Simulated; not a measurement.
# N in place of S: one defect, several hosts

Each run holds one such defect in a supercell of its host and relaxes the ions at the host's lattice; DFT with the program (plane waves and PAW, scalar-relativistic, PBE). A charged cell has a uniform background.

| host | source of the cell | atoms in the cell | neighbours in the host (Å) | after relaxing (Å) | change (%) | gap on the mesh (eV) |
| --- | --- | --- | --- | --- | --- | --- |
| BeS (F-43m, zinc blende) | MP | 54 | 4 Be at 2.11 | 1.70 | -19.4 | none |
| ZnS (P6_3mc, cell charge -1) | COD | 24 | 4 Zn at 2.34 | 1.98 | -15.5 | 1.7 |
| ZnS (F-43m, zinc blende, cell charge -1) | COD | 54 | 4 Zn at 2.34 | 1.97 | -15.8 | 1.9 |
| ZnS (R3m, cell charge -1) | COD | 40 | 4 Zn at 2.34 | 1.97–1.99 | -15.4 | 1.8 |
| Li2S (Fm-3m, antifluorite, cell charge -1) | MP | 24 | 8 Li at 2.46 | ? | ? | ? |
| CdS (P6_3mc, wurtzite, cell charge -1) | COD | 32 | 4 Cd at 2.54 | 2.19 | -13.9 | 0.8 |

Problem. Estimate the withheld values for Li2S (Fm-3m, antifluorite, cell charge -1).

Solution. after relaxing (Å): 2.17; change (%): -11.6; gap on the mesh (eV): 2.5. The neighbours move inwards in every host. The change is -11.6 % in Li2S (Fm-3m, antifluorite, cell charge -1) at one end and -19.4 % in BeS (F-43m, zinc blende) at the other. The cells differ in charge, which moves the neighbours as the host does. The rank correlation of the change with the host's own bond length is 0.88; the charge of the cells differs too.

A straight line through the other 5 rows, relaxed distance = -0.697 + 1.139 × host's bond length (rms miss 0.01 Å), gives 2.10 Å for host's bond length = 2.46, inside the range of the rows; the run gives 2.17 Å, 0.07 Å above it.

The perfect cells hold 24 to 54 atoms, so the defects feel their images. No gap above 0.1 eV remains in the cell of BeS (F-43m, zinc blende), so the state there may be spread over the cell or only partly filled; the count of electrons, a small gap of the host in PBE or the small cell can cause that. The atoms started on their sites, so minima off the site may be missed. Runs in which the defect rebuilt its surroundings (a neighbour moved by more than 0.75 Å, or the shell split) are left out, so the table shows the tamer cases.

Time and hardware: 6 timed runs behind this (inputs of 24 to 54 atoms) needed 32 s to 22 min of wall time each (median 2.5 min), on 1 to 4 threads of various Arm Neoverse and Intel Xeon processors. Launch command of the longest: `dft run input.yaml --threads 4 --pin off --max-ram 8192MiB --backend cpu --events-out ev --progress --plain --runs-dir out`. The machines were shared, and the program was a development build.
